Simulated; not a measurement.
# SrO: experiment and calculation

**The experiment to reproduce.**

From a printed reference work, data compilation, for a bulk crystal of SrO at 298.15 K: lattice constant a 5.1602 Å.

The runs below are set against these values where they give the same quantity.

These are results of DFT r2SCAN, scalar-relativistic, plane waves, PAW, not measurements.

Settings: cutoff 500 eV, Γ-centred mesh 8×8×8 on the computed 2-atom cell, Gaussian smearing of 0.02 eV; no spin polarisation.

Relaxed structure, symmetry kept:

```
CELL_PARAMETERS angstrom
0.00000 2.58031 2.58031
2.58031 0.00000 2.58031
2.58031 2.58031 0.00000
ATOMIC_POSITIONS crystal
Sr 0.50000 0.50000 0.50000
O 0.00000 0.00000 0.00000
```

| Item | Value |
| --- | --- |
| Space group | Fm-3m (No. 225) |
| Volume per atom | 17.18 Å³ |
| Formation energy from the elements' standard states (uncorrected) | -2.979 eV/atom |
| Generalised Kohn–Sham band gap | 3.80 eV, indirect from Γ to X |
| Löwdin character of the top 1 eV of the valence band | O 2p 92 %, unprojected 5 % |
| Electron masses at the edge by Cartesian direction of the standard setting (m_e; degenerate bands sorted by energy; no spin-orbit coupling) | x: 1.2; y: 0.40; z: 0.40 |
| Hole masses at the edge by Cartesian direction of the standard setting (m_e; degenerate bands sorted by energy; no spin-orbit coupling) | x: 4.3, 4.3, 0.34; y: 4.3, 4.3, 0.34; z: 4.3, 4.3, 0.34 |
| Bulk modulus | 94 GPa |
| Its pressure derivative | 4.5 |
| Bader charges (e) | Sr (1 in the cell) 1.53, O (1 in the cell) -1.53 |

Measured lattice constant a of SrO: 5.1602 Å (298.15 K; a printed reference work, data compilation). This calculation gives 5.161 Å (0.0 %). The calculation is for 0 K without zero-point motion.

Timing: 9 of the runs behind this took 2.5 to 13 s of wall time each (median 3 s), on one thread of Arm Neoverse V1 (where recorded). Among them: r2SCAN single point (5 runs), 2.5 to 13 s each; r2SCAN cell relaxation, 9.8 s. Launch command of the longest: `dft run input.yaml --threads 1 --pin off --max-ram 2560MiB --backend cpu --events-out ev --progress --plain --runs-dir out`. Each time covers all that its run computed. Some hosts were shared, and the program was a development build.
